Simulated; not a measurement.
CoCu₂GeS₄, single point

CoCu₂GeS₄ is taken as an experimental structure (space group I-42m), 8 atoms in the cell. Sizeable forces remain on the atoms, so the positions aren't those of the computed minimum. Source: COD entry 1533604; it may be a high-temperature, high-pressure or metastable form.

Computed with an electronic-structure code, DFT, PBE+U, PAW, plane waves, scalar-relativistic.

Input:

```yaml
crystal:
  lattice:
    - [-2.64785, 2.64785, 5.23545]
    - [2.64785, -2.64785, 5.23545]
    - [2.64785, 2.64785, -5.23545]
  atoms:
    - { symbol: Co, position: [0.0, 0.0, 0.0], spin: 3.0 }
    - { symbol: S, position: [0.387, 0.387, 0.51] }
    - { symbol: S, position: [0.613, 0.123, 0.0] }
    - { symbol: S, position: [0.877, 0.877, 0.49] }
    - { symbol: S, position: [0.123, 0.613, 0.0] }
    - { symbol: Cu, position: [0.75, 0.25, 0.5], spin: -1.0 }
    - { symbol: Cu, position: [0.25, 0.75, 0.5], spin: -1.0 }
    - { symbol: Ge, position: [0.5, 0.5, 0.0] }
  symmetry: { detect: false, time_reversal: true }
magnetization:
  spin_polarized: true
hamiltonian:
  xc: pbe
  pseudopotentials: { kind: paw }
  hubbard:
    sites:
      - { site: 0, l: d, u_eff: 2.6, starting_ns: [{ spin: up, occupation_matrix: s0up }, { spin: down, occupation_matrix: s0down }] }
      - { site: 5, l: d, u_eff: 2.6, starting_ns: [{ spin: up, occupation_matrix: s5up }, { spin: down, occupation_matrix: s5down }] }
      - { site: 6, l: d, u_eff: 2.6, starting_ns: [{ spin: up, occupation_matrix: s6up }, { spin: down, occupation_matrix: s6down }] }
    occupation_matrices:
      s0up:
        matrix:
          - [0.999999, 0.0, 0.0, 0.0, 0.0]
          - [0.0, 0.999999, 0.0, 0.0, 0.0]
          - [0.0, 0.0, 0.999999, 0.0, 0.0]
          - [0.0, 0.0, 0.0, 0.999999, 0.0]
          - [0.0, 0.0, 0.0, 0.0, 0.999999]
      s0down:
        matrix:
          - [0.951094, -0.015563, -0.136431, 0.11252, -0.122462]
          - [-0.015563, 0.267059, -0.325922, -0.290923, 0.068073]
          - [-0.136431, -0.325922, 0.423185, 0.339415, -0.063695]
          - [0.11252, -0.290923, 0.339415, 0.326533, -0.086074]
          - [-0.122462, 0.068073, -0.063695, -0.086074, 0.03213]
      s5down:
        matrix:
          - [0.999999, 0.0, 0.0, 0.0, 0.0]
          - [0.0, 0.999999, 0.0, 0.0, 0.0]
          - [0.0, 0.0, 0.999999, 0.0, 0.0]
          - [0.0, 0.0, 0.0, 0.999999, 0.0]
          - [0.0, 0.0, 0.0, 0.0, 0.999999]
      s5up:
        matrix:
          - [0.999999, 0.0, 0.0, 0.0, 0.0]
          - [0.0, 0.999999, 0.0, 0.0, 0.0]
          - [0.0, 0.0, 0.999999, 0.0, 0.0]
          - [0.0, 0.0, 0.0, 0.999999, 0.0]
          - [0.0, 0.0, 0.0, 0.0, 0.999999]
      s6down:
        matrix:
          - [0.999999, 0.0, 0.0, 0.0, 0.0]
          - [0.0, 0.999999, 0.0, 0.0, 0.0]
          - [0.0, 0.0, 0.999999, 0.0, 0.0]
          - [0.0, 0.0, 0.0, 0.999999, 0.0]
          - [0.0, 0.0, 0.0, 0.0, 0.999999]
      s6up:
        matrix:
          - [0.999999, 0.0, 0.0, 0.0, 0.0]
          - [0.0, 0.999999, 0.0, 0.0, 0.0]
          - [0.0, 0.0, 0.999999, 0.0, 0.0]
          - [0.0, 0.0, 0.0, 0.999999, 0.0]
          - [0.0, 0.0, 0.0, 0.0, 0.999999]
basis:
  ecutwfc: 420
kpoints:
  mp_grid: { grid: [4, 4, 5] }
scf:
  occupations: { method: fermi_dirac, width: 0.05 }
  lower_state_search: "off"
  max_iter: 200
output:
  forces: true
  stress: true
```

Output (shortened):

```
Co: projections on atomic orbitals take those of the free atom [Ne] 3s2 3p6 3d7 4s2, of charge +0.00 (hamiltonian.pseudopotentials.projection_atoms); the dataset's partial waves leave at most 1.4e-6 of an orbital's norm unspanned inside its sphere
S: projections on atomic orbitals take those of the free atom [Ne] 3s2 3p4, of charge +0.00 (hamiltonian.pseudopotentials.projection_atoms); the dataset's partial waves leave at most 1.6e-7 of an orbital's norm unspanned inside its sphere
Cu: projections on atomic orbitals take those of the free atom [Ne] 3s2 3p6 3d10 4s1, of charge +0.00 (hamiltonian.pseudopotentials.projection_atoms); the dataset's partial waves leave at most 2.0e-6 of an orbital's norm unspanned inside its sphere
Ge: projections on atomic orbitals take those of the free atom [Ar] 3d10 4s2 4p2, of charge +0.00 (hamiltonian.pseudopotentials.projection_atoms); the dataset's partial waves leave at most 1.2e-6 of an orbital's norm unspanned inside its sphere
Pseudopotentials: kind: paw
Pseudopotential: Co, paw, valence charge 17, recommended cutoff 420 eV (normal), Co.paw
Pseudopotential: S, paw, valence charge 6, recommended cutoff 420 eV (normal), S.paw
Pseudopotential: Cu, paw, valence charge 19, recommended cutoff 420 eV (normal), Cu.paw
Pseudopotential: Ge, paw, valence charge 14, recommended cutoff 420 eV (normal), Ge.paw
Functional definition: PBE
Crystal: 8 atoms, lattice volume = 146.825 Å³
Basis set: ecut = 420 eV, 2897 PW (Γ), exchange–correlation on 90×90×90 points (8 copies of the dense FFT grid, shifted against one another)
Bands: 59, of which v1, the nominal top of the filled ones, is band 47 counted from 1 (46 counted from 0)
Symmetry: 1 space group operations
k-points: 42 of 80 (time reversal used)
Non-local potential: Co, projectors of the file, l = 0: 3, l = 1: 2, l = 2: 3, l = 3: 1
Non-local potential: S, projectors of the file, l = 0: 2, l = 1: 2, l = 2: 2
Non-local potential: Cu, projectors of the file, l = 0: 3, l = 1: 2, l = 2: 3, l = 3: 1
Non-local potential: Ge, projectors of the file, l = 0: 2, l = 1: 2, l = 2: 3, l = 3: 1
Initial density: superposition of atomic densities (chi_scale 0.1, normalization cell)
Starting moments: Σ|m| = 5 μB on 3 of 8 sites
Initial wavefunctions: pseudopotential atomic-orbital guess
Functional: x = pbe(κ = 0.804, μ = 0.2195149727645171), c = pbe(β = 0.06672455060314922)
SCF iter   1: F=—  HF=-26281.821800 eV  |F-HF|=—  |Δ(HF+E_count)|=         —  Δρ=1.56e-1 (↑4.91e-2 ↓1.56e-1)  dr2=4.97e1  dr2_m=5.77e0  M=0.312 μB ∫|m|=2.259 μB  β_m=0.30  ethr=3.10e-3  ⟨swp⟩=5.8  Hψ=18037  notcnv=0  defer=59
preconditioner: auto → Kerker (q_TF=auto, 2.528 Å⁻¹)  [metal: Δε(μ)=0.022 eV  Ē_g=11.937 eV  σ=0.050 eV  W_gap=0.11  n_scr=36 (ndim 8)  ℏωp=25.5 eV  f_vac=0.000  D(μ)=7.81/eV (n_scr^D=68)]
spin=Collinear: Kerker preconditioning applied to the charge; magnetization (m = ρ↑ − ρ↓) channel mixes plain (no charge-response kernel on spin).
SCF iter   2: F=—  HF=-26282.539851 eV  |F-HF|=—  |Δ(HF+E_count)|=   7.18e-1  Δρ=8.53e-2 (↑8.53e-2 ↓7.79e-2)  dr2=1.49e1  dr2_m=3.62e0  M=3.001 μB ∫|m|=3.238 μB  β_m=0.30  ethr=3.10e-3  ⟨swp⟩=3.0  Hψ=11528  notcnv=0  defer=393
preconditioner: auto → Resta (q_TF=auto, 2.528 Å⁻¹)  ε∞=5.0  [insulator: Δε(μ)=0.311 eV  Ē_g=12.657 eV  σ=0.050 eV  W_gap=0.91  n_scr=36 (ndim 8)  ℏωp=25.5 eV  f_vac=0.001  D(μ)=0.09/eV (n_scr^D=0)  ε∞_Penn≈5.0]
spin=Collinear: Resta preconditioning applied to the charge; magnetization (m = ρ↑ − ρ↓) channel mixes plain (no charge-response kernel on spin).
SCF iter   3: F=—  HF=-26280.145754 eV  |F-HF|=—  |Δ(HF+E_count)|=    2.39e0  Δρ=4.62e-2 (↑4.28e-2 ↓4.62e-2)  dr2=2.44e0  dr2_m=1.82e0  M=3.000 μB ∫|m|=3.139 μB  β_m=0.30  ethr=3.10e-3  ⟨swp⟩=2.6  Hψ=10148  notcnv=0  defer=451
SCF iter   4: F=—  HF=-26280.448838 eV  |F-HF|=—  |Δ(HF+E_count)|=   3.03e-1  Δρ=7.93e-2 (↑1.58e-2 ↓7.93e-2)  dr2=1.03e1  dr2_m=1.62e0  M=2.044 μB ∫|m|=2.237 μB  β_m=0.30  ethr=2.62e-3  ⟨swp⟩=2.9  Hψ=9892  notcnv=0  defer=443
SCF iter   5: F=—  HF=-26280.102094 eV  |F-HF|=—  |Δ(HF+E_count)|=   3.47e-1  Δρ=2.80e-2 (↑2.05e-2 ↓2.80e-2)  dr2=3.14e-1  dr2_m=6.88e-1  M=2.971 μB ∫|m|=2.985 μB  β_m=0.30  ethr=2.62e-3  ⟨swp⟩=2.2  Hψ=7092  notcnv=0  defer=529
SCF iter   6: F=—  HF=-26280.218160 eV  |F-HF|=—  |Δ(HF+E_count)|=   1.16e-1  Δρ=1.75e-2 (↑1.75e-2 ↓1.72e-2)  dr2=1.06e-1  dr2_m=3.58e-1  M=2.975 μB ∫|m|=2.988 μB  β_m=0.30  ethr=3.37e-4  ⟨swp⟩=2.5  Hψ=7658  notcnv=0  defer=479
SCF iter   7: F=—  HF=-26280.308937 eV  |F-HF|=—  |Δ(HF+E_count)|=   9.08e-2  Δρ=1.48e-2 (↑1.48e-2 ↓9.86e-3)  dr2=5.96e-2  dr2_m=1.97e-1  M=2.984 μB ∫|m|=2.999 μB  β_m=0.30  ethr=1.14e-4  ⟨swp⟩=2.0  Hψ=8786  notcnv=0  defer=479
Mixer restart at iter 7: flushing history
spin-set hold released at iteration 7 (site moments contracting): the magnetisation degrees of freedom join the quasi-Newton model from the next iteration; the mixer history was flushed
[... 12 iterations left out ...]
SCF iter  20: F=—  HF=-26280.630613 eV  |F-HF|=—  |Δ(HF+E_count)|=   6.35e-6  Δρ=1.06e-4 (↑7.06e-5 ↓1.06e-4)  dr2=2.70e-5  dr2_m=1.33e-6  M=2.999 μB ∫|m|=3.020 μB  β_m=0.94  ethr=1.36e-7  ⟨swp⟩=1.7  Hψ=4776  notcnv=0  defer=464
SCF iter  21: F=—  HF=-26280.630652 eV  |F-HF|=—  |Δ(HF+E_count)|=   3.82e-5  Δρ=9.29e-5 (↑7.17e-5 ↓9.29e-5)  dr2=2.24e-5  dr2_m=5.73e-7  M=2.999 μB ∫|m|=3.020 μB  β_m=0.79  ethr=2.90e-8  ⟨swp⟩=2.0  Hψ=8403  notcnv=0  defer=464
SCF iter  22: F=—  HF=-26280.630649 eV  |F-HF|=—  |Δ(HF+E_count)|=   2.83e-6  Δρ=3.13e-5 (↑1.28e-5 ↓3.13e-5)  dr2=9.78e-7  dr2_m=2.63e-7  M=2.999 μB ∫|m|=3.021 μB  β_m=0.89  ethr=2.41e-8  ⟨swp⟩=2.1  Hψ=6671  notcnv=0  defer=464
SCF iter  23: F=—  HF=-26280.630652 eV  |F-HF|=—  |Δ(HF+E_count)|=   2.81e-6  Δρ=4.89e-5 (↑3.77e-5 ↓4.89e-5)  dr2=6.79e-6  dr2_m=1.26e-7  M=2.999 μB ∫|m|=3.021 μB  β_m=0.89  ethr=1.05e-9  ⟨swp⟩=2.0  Hψ=8418  notcnv=0  defer=464
SCF iter  24: F=—  HF=-26280.630651 eV  |F-HF|=—  |Δ(HF+E_count)|=   5.71e-7  Δρ=2.05e-5 (↑1.43e-5 ↓2.05e-5)  dr2=9.73e-7  dr2_m=5.31e-8  M=2.999 μB ∫|m|=3.021 μB  β_m=0.83  ethr=1.05e-9  ⟨swp⟩=2.0  Hψ=8411  notcnv=0  defer=464
SCF iter  25: F=—  HF=-26280.630651 eV  |F-HF|=—  |Δ(HF+E_count)|=   6.47e-8  Δρ=1.31e-5 (↑7.59e-6 ↓1.31e-5)  dr2=3.34e-7  dr2_m=2.55e-8  M=2.999 μB ∫|m|=3.021 μB  β_m=0.91  ethr=1.05e-9  ⟨swp⟩=2.0  Hψ=7395  notcnv=0  defer=464
SCF iter  26: F=-26280.630651 eV  HF=-26280.630651 eV  |F-HF|=7.85e-8  |Δ(HF+E_count)|=   2.52e-7  Δρ=6.60e-6 (↑3.45e-6 ↓6.60e-6)  dr2=8.55e-8  dr2_m=6.80e-9  M=2.999 μB ∫|m|=3.021 μB  ethr=1.08e-10  ⟨swp⟩=2.0  Hψ=17370  notcnv=0
WARN: hamiltonian.hubbard: on 1 of 6 specified blocks the occupation matrix of this SCF's result fails the test of the specified filling. At site 0 ↓ (sites count from 0 in the list of atoms of the cell that this SCF solves) the least filled combination of the orbitals specified full has occupation 0.428, and the fullest combination of the orbitals specified empty has occupation 0.739; the filling counts as kept where the first is at least 0.75 and exceeds the second by more than 0.25. [...]
SCF 1 converged in 26 iterations: F = -26280.630651 eV  dr2 = 8.55e-8
  greatest PAW one-centre occupation: 1.003 electrons in one spin orbital (limit 2), on the Co atom at site 0 (counted from 0), in its partial waves of l = 1
SCF converged after 26 iterations
Magnetization: 2.9987 μB (47.9994 up, 45.0006 down)
Absolute magnetization: 3.0189 μB (∫|ρ↑−ρ↓|, with the PAW one-centre terms)
Spin contamination: 0.0148 ħ² per cell (⟨S²⟩ above its minimum at these occupations)
Per-site moments (μB) at R_I (Å): [(2.3630, 0.9724), (0.0534, 0.9254), (0.0535, 0.9254), (0.0534, 0.9254), (0.0535, 0.9254), (0.0506, 0.9254), (0.0506, 0.9254), (0.0090, 0.9475)]
Free energy (F): -26280.630651 eV
Harris-Foulkes:  -26280.630651 eV  (|F-HF|=7.85e-8)
Internal energy: -26280.630290 eV  (E = F + TS)
E sigma→0 (E₀):  -26280.630471 eV
Entropy (-TS):   -0.000361 eV (-0.045 meV/atom)
Fermi energy:    8.731743 eV
--- Per-component energies (eV) ---
  E_band       = -1574.807444
  E_kinetic    = 1587.104365
  E_local      = -18257.848035  (includes V_loc(G=0)·N_el)
  E_nonlocal   = 1789.760631
  E_hartree    = 7967.836609
  E_xc         = -797.933815
  E_vxc        = -845.180969  (∫ρ·V_xc dr)
  E_hubbard    = 1.228234  (on-site DFT+U / exact-exchange correction)
  E_vhub       = -32.736144  (the Hubbard potential's part of the band-sum identity)
  E_paw        = -9277.867269  (= ΣΔE_a)
  E_vpaw       = -1751.598112  (= ΣTr[D̂ρ^β])
  E_aug_tail   = 0.000919  (compensation charges beyond the density's cutoff)
  E_ewald      = -9292.911929
  E_smearing   = -0.000361  (= −TS)
  E_closure    = -0.000000  (closes the sum)
  Σ components = -26280.630651   (vs F -26280.630651, Δ=0.00e0)
--- Specified on-site occupations, and those of the state reported ---
  electrons in the specified blocks: 27.0000 specified, 27.0712 found
  site 0 (l=d) ↓: largest change of an orbital's occupation 0.8370; electrons 2.0000 specified, 2.5252 found; spectral distance 0.3298
  site 5 (l=d) ↓: largest change of an orbital's occupation 0.0334; electrons 5.0000 specified, 4.8811 found; spectral distance 0.0551
  site 6 (l=d) ↓: largest change of an orbital's occupation 0.0334; electrons 5.0000 specified, 4.8811 found; spectral distance 0.0551
  site 6 (l=d) ↑: largest change of an orbital's occupation 0.0268; electrons 5.0000 specified, 4.9164 found; spectral distance 0.0396
  site 5 (l=d) ↑: largest change of an orbital's occupation 0.0268; electrons 5.0000 specified, 4.9164 found; spectral distance 0.0396
  site 0 (l=d) ↑: largest change of an orbital's occupation 0.0139; electrons 5.0000 specified, 4.9511 found; spectral distance 0.0225
--- Forces (eV/Å), atoms counted from 1 ---
  atom   1  Co     0.00009385     0.00011245    -0.00019585
  atom   2  S     -0.02405243    -0.02427696    -0.80196807
  atom   3  S     -0.02391747     0.02399625     0.80270271
  atom   4  S      0.02372706     0.02396974    -0.80234889
  atom   5  S      0.02425318    -0.02370741     0.80267410
  atom   6  Cu    -0.00009929    -0.00009205    -0.00034549
  atom   7  Cu    -0.00009695    -0.00009678    -0.00034526
  atom   8  Ge     0.00009679     0.00009682    -0.00017414
  max |Σ_I F_I| component: 4.74e-6 eV/Å
--- Stress (GPa, compression-positive) ---
        2.490049      -0.001898      -0.002368
       -0.002163       2.490049      -0.002260
       -0.002417      -0.002339       1.933860
  P = ⅓ Tr σ = 2.3047 GPa (23.047 kbar)
```

Among 18 converged runs of this cell from various starts and settings, this end is the lowest found.

A static U favours moments and orbital order; the result depends on U and need not be the measured state. With one magnetic atom in the cell its copies can only be parallel; orders in a larger cell may lie lower. The mesh has less symmetry than the lattice, which lowers the symmetry of the run.

The run took 100 s on 2 threads of Arm Neoverse V1, on a shared host, peak memory 0.94 GiB.
